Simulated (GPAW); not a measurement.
The system is CuPd.

```
CELL_PARAMETERS angstrom
1.51733 -2.19697 0.00000
1.51733 2.19697 0.00000
0.00000 0.00000 4.18800
ATOMIC_POSITIONS crystal
Pd 0.50000 0.50000 0.50000
Cu 0.00000 0.00000 0.00000
```

The cell comes from a database or a generator and needn't be the stable form of this composition.

* Program: GPAW 26.7.0
* Task: relaxation of cell and atoms
* Functional: PBEsol
* Potentials or basis: PAW data sets generated in the run's folder for this functional
* Cutoff: 600 eV
* Basis: pw
* k mesh: 8 × 8 × 5
* Occupations: fermi-dirac, width 0.05 eV
* Spin: no spin polarisation

At the start: pressure -7.4 GPa; volume 13.96 Å³/atom.

Question: How do energy, volume and symmetry change on relaxing?

Answer: Over 14 steps the energy falls by 20.0 meV/atom and the volume is 13.33 Å³/atom (-4.5 %); space group Cmmm (No. 65, to 0.05 Å).

Step by step:
| step | energy change (eV) | largest force (eV/Å) | pressure (GPa) | volume (Å³) |
| --- | --- | --- | --- | --- |
| 1 | 0.0000 | 0.0000 | -7.44 | 27.92 |
| 2 | -0.0154 | 0.0000 | -5.45 | 27.54 |
| 3 | -0.0308 | 0.0000 | 0.52 | 26.56 |
| 4 | -0.0310 | 0.0000 | 0.00 | 26.63 |
| 5 | -0.0310 | 0.0000 | -0.06 | 26.64 |
| 6 | -0.0324 | 0.0000 | -1.12 | 26.81 |
| 7 | -0.0343 | 0.0000 | -2.32 | 27.00 |
| 8 | 0.0039 | 0.0000 | -3.27 | 27.36 |
| 9 | -0.0362 | 0.0000 | -1.82 | 26.92 |
| 10 | -0.0375 | 0.0000 | -1.45 | 26.87 |
| 11 | -0.0378 | 0.0000 | 0.61 | 26.59 |
| 12 | -0.0398 | 0.0000 | -0.31 | 26.70 |
| 13 | -0.0399 | 0.0000 | -0.08 | 26.67 |
| 14 | -0.0399 | 0.0000 | 0.02 | 26.65 |

Final structure:
```xyz
2
Lattice="1.3974 -2.2283 0.0000 1.3974 2.2283 0.0000 0.0000 0.0000 4.2795" Properties=species:S:1:pos:R:3 pbc="T T T"
Pd    1.3974    0.0000    2.1397
Cu    0.0000    0.0000    0.0000
```

Caveat: with these Cu and Au data sets, volumes or pressures lay over 1.5 % or 2 GPa off other programs in two to four cells of ten; the real-space grid changes only in steps as the cell moves.

Time and hardware: the PBEsol cell relaxation behind this (2 atoms in its input) took 2.8 min (wall time) on one thread of Intel Xeon 6975P-C (Granite Rapids). The host was shared with other jobs.
